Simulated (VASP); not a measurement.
Crystal: PbO (Litharge).

```
CELL_PARAMETERS angstrom
3.99000 0.00000 0.00000
0.00000 3.99000 0.00000
0.00000 0.00000 5.01000
ATOMIC_POSITIONS crystal
Pb 0.50000 0.00000 0.76000
Pb 0.00000 0.50000 0.24000
O 0.50000 0.50000 0.00000
O 0.00000 0.00000 0.00000
```

Base run:

| Quantity | Value |
| --- | --- |
| Program | VASP 6.6.1 |
| Functional | HSE(alpha, omega) |
| Potentials or basis | VASP PAW PBE potentials, release 64 (Pb_d, O) |
| Cutoff | 520 eV |
| k mesh | 4 × 4 × 3 |
| Occupations | fermi-dirac, width 0.05 eV |
| Spin | no spin polarisation |

Its results: band gap on the k mesh 1.42 eV, indirect (least direct gap 2.54 eV); pressure 1.5 GPa; largest force 0.228 eV/Å.

Task: The run is repeated on the same cell with these changes: share of exact exchange from 0.1 to 0.15. What comes out?

Result: Band gap on the k mesh 1.55 eV, indirect (least direct gap 2.77 eV); pressure 0.8 GPa; largest force 0.351 eV/Å.

Caveats: the PAW data sets were made with another functional, which shifts forces and pressure a little; spin-orbit coupling is left out, which as a rule narrows the gap of such compounds by several tenths of an eV; an odd mesh through Γ misses points on the zone boundary, where band edges often lie.

Time and hardware: of two timed runs behind this (HSE(alpha single point; inputs of 4 atoms), the shorter took 8.1 min of wall time and the longer 8.5 min, on one MPI rank of Intel Xeon 6975P-C (Granite Rapids). Launch command: `mpirun -np 1 vasp_std > vasp.out`. The hosts were shared, so the times are rough.
